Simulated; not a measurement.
## BN: the change of force along direction with displacement

All atoms of one element of a crystal moved along a line, all else fixed, by plane-wave density functional theory with PAW datasets, free energies less that of the undisturbed cell, pressure positive in compression; scalar-relativistic. The results are calculated, by an electronic-structure code.

The cell before atoms are moved (space group R3m, No. 160):
```
cell vectors (Å)
   1.2511     0.7223     3.3729
  -1.2511     0.7223     3.3729
   0.0000    -1.4447     3.3729
atoms (fractions of the cell vectors)
B   0.99970  0.99970  0.99970
N   0.33280  0.33280  0.33280
```

Settings of every row: functional PBEsol; dispersion none; spin none; wave cutoff 420 eV; k mesh 12x12x12; occupations gaussian; smearing width 0.05 eV; k shift 0x0x0; start as given; moved element N; direction 0.70711, 0.70711, 0 Cartesian unit vector.

Limits: reference crystal is not relaxed; the cell comes from a prototype or a list of computed structures and needn't be the stable phase.

```
row  displacement (Å)  force along direction (eV/Å summed over the moved atoms)  energy change (eV a cell)  pressure (GPa)
  1              -0.3                                                      8.44                     1.4809           27.62
  2            -0.225                                                      7.16                     0.8923          16.833
  3             -0.15                                                      5.29                     0.4219           8.329
  4            -0.075                                                      2.89                     0.1116            2.74
  5                 0                                                         0                          0           0.722
  6             0.075                                                     -3.42                     0.1248           2.994
  7              0.15                                                     -7.53                     0.5305          10.379
  8             0.225                                                    -12.67                     1.2801          23.852
  9            0.2625                                                         ?                          ?               ?
 10               0.3                                                    -19.45                     2.4718          44.615
```

Question: what force along direction should row 9 give?

Worked fit of force along direction. Take t = displacement, in Å. The shown rows have t = -0.3, -0.225, -0.15, -0.075, 0, 0.075, 0.15, 0.225, 0.3. Least squares give force along direction = 0.165 − 45.111 × t − 61.55 × t² eV/Å summed over the moved atoms; a straight line predicts inner rows, each left out in turn, worse (root mean square 1.7 against 0.39 eV/Å summed over the moved atoms). The rows lie off it by 0.28, -0.04, -0.26, -0.31, -0.17, 0.14, 0.46, 0.43, -0.54 (root mean square 0.33 eV/Å summed over the moved atoms). The withheld row has t = 0.2625, so the fit gives 0.165 − 45.111 × (0.2625) − 61.55 × (0.2625)² = -15.92 eV/Å summed over the moved atoms.

The calculation gave -15.80 eV/Å summed over the moved atoms. The fit lies 0.12 eV/Å summed over the moved atoms (0.43 % of the column's range) below it; its largest miss of a shown row is 0.54 eV/Å summed over the moved atoms.

The other values of row 9: energy change 1.8125 eV a cell; pressure 33.236 GPa.
